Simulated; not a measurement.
Relaxing ZrSiO4

All numbers below come from DFT PBE, scalar-relativistic, plane waves, PAW. Cutoff 420 eV, Γ-centred k mesh, Gaussian smearing, no spin polarisation in the final step.

The start is a database structure of ZrSiO4, space group I4_1/amd (No. 141).

```xyz
12
Lattice="-3.3099 3.3099 2.9977 3.3099 -3.3099 2.9977 3.3099 3.3099 -2.9977" Properties=species:S:1:pos:R:3 pbc="T T T"
Zr    0.0000    0.0000    0.0000
Zr    0.0000    3.3099    1.4988
Si    0.0000    0.0000    2.9977
Si    3.3099    0.0000    1.4988
O     3.3099    2.0917   -1.0750
O     4.5281    0.0000    0.4239
O     2.0917    0.0000    0.4239
O     0.0000    1.2182    1.9227
O     2.0917    3.3099    1.0750
O     3.3099    1.2182    2.5738
O     3.3099   -1.2182    2.5738
O     1.2182    0.0000    4.0726
```

Steps on the 4×4×4 mesh (12 atoms). 4 of 5 steps are shown, and the free energy counts from the last. Trial steps that were taken back and renewals of the plane-wave basis can be among the rows.

| step | ΔF (meV/atom) | V (Å³/atom) | P (GPa) | largest force component (eV/Å) |
| --- | --- | --- | --- | --- |
| 1 | 4.1 | 10.95 | 5.17 | 0.247 |
| 2 | 1.8 | 11.16 | 0.87 | 0.237 |
| 3 | 1.2 | 11.18 | 0.07 | 0.034 |
| 5 | 0.0 | 11.18 | 0.18 | 0.016 |

A final relaxation ran on a 6×6×6 mesh. The relaxed crystal, I4_1/amd (No. 141):

```
Zr Si O
1.0
    -3.33874    3.33874    3.01185
     3.33874   -3.33874    3.01185
     3.33874    3.33874   -3.01185
Zr Si O
2 2 8
Direct
  0.00000 0.00000 0.00000
  0.75000 0.25000 0.50000
  0.50000 0.50000 0.00000
  0.25000 0.75000 0.50000
  0.13590 0.31967 0.81624
  0.06967 0.75343 0.68376
  0.06967 0.38590 0.31624
  0.50343 0.31967 0.18376
  0.68033 0.49657 0.81624
  0.61410 0.93033 0.68376
  0.24657 0.93033 0.31624
  0.68033 0.86410 0.18376
```

```
Volume per atom          : 11.19 Å³
Density                  : 4.53 g/cm³
Energy over the elements : -3.117 eV/atom
Gap on the 6×6×6 mesh    : 4.60 eV
```

Formation energies are uncorrected and refer to the elements' standard structures at the same level (O₂ as a molecule).

The final run used a 6×6×6 mesh on its 12-atom cell and 0.02 eV smearing.

A structure relaxed within its symmetry needn't be a true minimum.

Cost: 3 runs of about 1.9 core-minutes in all, on Arm Neoverse V1 (shared hosts).